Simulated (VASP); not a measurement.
Crystal: Li8PbO6.

```
Li Pb O
1.0
     2.75594    1.59114    5.19433
    -2.75594    1.59114    5.19433
     0.00000   -3.18228    5.19433
Li Pb O
8 1 6
Direct
  0.34609 0.34609 0.34609
  0.49062 0.10350 0.77043
  0.77043 0.49062 0.10350
  0.10350 0.77043 0.49062
  0.50938 0.89650 0.22957
  0.22957 0.50938 0.89650
  0.65391 0.65391 0.65391
  0.89650 0.22957 0.50938
  0.00000 0.00000 0.00000
  0.24182 0.90311 0.60307
  0.09689 0.39693 0.75818
  0.75818 0.09689 0.39693
  0.60307 0.24182 0.90311
  0.90311 0.60307 0.24182
  0.39693 0.75818 0.09689
```

The cell comes from a database or a generator and needn't be the stable form of this composition.

Base run:

| Quantity | Value |
| --- | --- |
| Program | VASP 6.6.1 |
| Functional | r2SCAN |
| Potentials or basis | VASP PAW PBE potentials, release 64 (Li_sv, Pb_d, O) |
| Cutoff | 520 eV |
| k mesh | 5 × 5 × 5 |
| Occupations | fermi-dirac, width 0.02 eV |
| Spin | no spin polarisation |

Its results: band gap on the k mesh 3.13 eV, indirect (least direct gap 3.27 eV); largest force 0.049 eV/Å.

Question: The run is repeated on the same cell with these changes: functional from r2SCAN to PBE. What comes out?

Answer: Band gap on the k mesh 2.65 eV, indirect (least direct gap 2.78 eV); largest force 0.159 eV/Å.

r2SCAN gives the wider gap, since meta-GGAs in the generalised Kohn-Sham scheme recover part of the derivative discontinuity.

Caveats: spin-orbit coupling is left out, which as a rule narrows the gap of such compounds by several tenths of an eV; an odd mesh through Γ misses points on the zone boundary, where band edges often lie; the PAW data sets were made with another functional, which shifts forces and pressure a little (some runs).

Run times: of two timed runs behind this (inputs of 15 atoms), the shorter took 4.4 min of wall time and the longer 12 min, on one MPI rank of Intel Xeon 6975P-C (Granite Rapids). Launch command: `mpirun -np 1 vasp_std > vasp.out`. The hosts were shared with other jobs, which can slow a run.
